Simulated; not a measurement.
# MnS2: the cost of one run

Method: DFT PBE, scalar-relativistic, plane waves, PAW.

**1. Starting point**

The structure is cubic, space group Pa-3 (No. 205). The conventional cell has a = 6.097 Å, b = 6.097 Å, c = 6.097 Å, α = 90.00°, β = 90.00°, γ = 90.00°. Mn (site symmetry -3) is surrounded by 6 S at 2.59 Å. S (site symmetry 3) is surrounded by 1 S at 2.09 Å and 3 Mn at 2.59 Å.

Coordinates:

```cif
data_structure
_symmetry_space_group_name_H-M 'Pa-3'
_symmetry_Int_Tables_number 205
_cell_length_a 6.0970
_cell_length_b 6.0970
_cell_length_c 6.0970
_cell_angle_alpha 90.000
_cell_angle_beta 90.000
_cell_angle_gamma 90.000
_cell_volume 226.65
loop_
_atom_site_label
_atom_site_type_symbol
_atom_site_symmetry_multiplicity
_atom_site_Wyckoff_symbol
_atom_site_fract_x
_atom_site_fract_y
_atom_site_fract_z
_atom_site_occupancy
Mn1 Mn 4 a 0.00000 0.00000 0.00000 1
S1 S 8 c 0.40120 0.40120 0.40120 1
```

**2. Fm**

Contents of input.yaml:

```yaml
crystal:
  lattice:
    - [6.097, 0.0, 0.0]
    - [0.0, 6.097, 0.0]
    - [0.0, 0.0, 12.194]
  atoms:
    - { symbol: Mn, position: [0.0, 0.0, 0.0], spin: 5.0 }
    - { symbol: Mn, position: [0.0, 0.0, 0.5], spin: 5.0 }
    - { symbol: Mn, position: [0.5, 0.0, 0.25], spin: 5.0 }
    - { symbol: Mn, position: [0.5, 0.0, 0.75], spin: 5.0 }
    - { symbol: Mn, position: [0.5, 0.5, 0.0], spin: 5.0 }
    - { symbol: Mn, position: [0.5, 0.5, 0.5], spin: 5.0 }
    - { symbol: Mn, position: [0.0, 0.5, 0.25], spin: 5.0 }
    - { symbol: Mn, position: [0.0, 0.5, 0.75], spin: 5.0 }
    - { symbol: S, position: [0.4012, 0.4012, 0.2006] }
    - { symbol: S, position: [0.4012, 0.4012, 0.7006] }
    - { symbol: S, position: [0.0988, 0.5988, 0.4506] }
    - { symbol: S, position: [0.0988, 0.5988, 0.9506] }
    - { symbol: S, position: [0.9012, 0.0988, 0.2994] }
    - { symbol: S, position: [0.9012, 0.0988, 0.7994] }
    - { symbol: S, position: [0.5988, 0.9012, 0.0494] }
    - { symbol: S, position: [0.5988, 0.9012, 0.5494] }
    - { symbol: S, position: [0.5988, 0.5988, 0.2994] }
    - { symbol: S, position: [0.5988, 0.5988, 0.7994] }
    - { symbol: S, position: [0.9012, 0.4012, 0.0494] }
    - { symbol: S, position: [0.9012, 0.4012, 0.5494] }
    - { symbol: S, position: [0.0988, 0.9012, 0.2006] }
    - { symbol: S, position: [0.0988, 0.9012, 0.7006] }
    - { symbol: S, position: [0.4012, 0.0988, 0.4506] }
    - { symbol: S, position: [0.4012, 0.0988, 0.9506] }
magnetization:
  spin_polarized: true
scf:
  occupations: { method: gaussian, width: 0.02 }
output:
  forces: true
  stress: true
  populations: true
  write_density: true
  write_potential: true
  elf: true
  volumetric_format: npy
hamiltonian:
  xc: pbe
kpoints:
  mp_grid: { grid: [4, 4, 2] }
```

The run is started by

```
> dft run input.yaml --threads 8 --pin off --max-ram 16384MiB --backend cpu --events-out ev --progress --plain --runs-dir out
```

What time and memory should one allow on 8 threads of Arm Neoverse V2, shared host?

About 43 s, with a peak of 3.8 GiB.
